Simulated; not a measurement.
**InGa$_{3}$N$_{4}$ (P3m1)**

These are results of an electronic-structure code, DFT PBE, scalar-relativistic, plane waves, PAW, not measurements.

Settings: cutoff 420 eV, Γ-centred mesh 12×12×4 on the computed 8-atom cell, Gaussian smearing of 0.02 eV; no spin polarisation.

The structure is relaxed at this level of theory with its symmetry kept. Whether it is the stable form of this composition wasn't checked.

```cif
data_structure
_symmetry_space_group_name_H-M 'P 1'
_symmetry_Int_Tables_number 1
_cell_length_a 3.3035
_cell_length_b 3.3035
_cell_length_c 10.8308
_cell_angle_alpha 90.000
_cell_angle_beta 90.000
_cell_angle_gamma 120.000
_cell_volume 102.36
loop_
_atom_site_label
_atom_site_type_symbol
_atom_site_fract_x
_atom_site_fract_y
_atom_site_fract_z
_atom_site_occupancy
In1 In 0.00000 0.00000 0.99831 1
Ga1 Ga 0.66667 0.33333 0.25918 1
Ga2 Ga 0.66667 0.33333 0.73804 1
Ga3 Ga 0.00000 0.00000 0.49849 1
N1 N 0.66667 0.33333 0.07958 1
N2 N 0.66667 0.33333 0.55609 1
N3 N 0.00000 0.00000 0.31662 1
N4 N 0.00000 0.00000 0.79549 1
```

```
Space group                                                                                                                                 : P3m1 (No. 156)
Volume per atom                                                                                                                             : 12.80 Å³
Formation energy from the elements' standard states (uncorrected)                                                                           : -0.245 eV/atom
Kohn–Sham band gap                                                                                                                          : 0.59 eV, direct at Γ
Löwdin character of the top 1 eV of the valence band                                                                                        : N 2p 88 %
Löwdin character of the lowest 1 eV of the conduction band                                                                                  : N 2p 30 %, N 2s 28 %, Ga 4s 19 %, In 5s 10 %
Electron masses at the edge by Cartesian direction of the standard setting (m_e; degenerate bands sorted by energy; no spin-orbit coupling) : x: 0.097; y: 0.097; z: 0.096
Hole masses at the edge by Cartesian direction of the standard setting (m_e; degenerate bands sorted by energy; no spin-orbit coupling)     : x: 1.9, 0.12; y: 2.0, 0.12; z: 7.4, 7.4
Bulk modulus                                                                                                                                : 153 GPa
Its pressure derivative                                                                                                                     : 4.5
Bader charges (e)                                                                                                                           : In (1 in the cell) 1.44, Ga (1 in the cell) 1.56, Ga (1 in the cell) 1.53, Ga (1 in the cell) 1.54, N (1 in the cell) -1.49, N (1 in the cell) -1.54, N (1 in the cell) -1.53, N (1 in the cell) -1.51
```

Cost: 14 of the runs behind this took 4 s to 2.4 min of wall time each (median 61 s), on 1 to 2 threads of Arm Neoverse V1 (where recorded). Of these: PBE fixed-volume relaxation (7 runs), 51 to 99 s each on 2 threads; PBE cell relaxation, 76 s on 2 threads; PBE single point, 2.4 min on 2 threads. Launch command of the longest: `dft run input.yaml --threads 2 --pin off --max-ram 5120MiB --backend cpu --events-out ev --progress --plain --runs-dir out`. This isn't a like-for-like benchmark. Some hosts were shared with other jobs. The program was a development build.
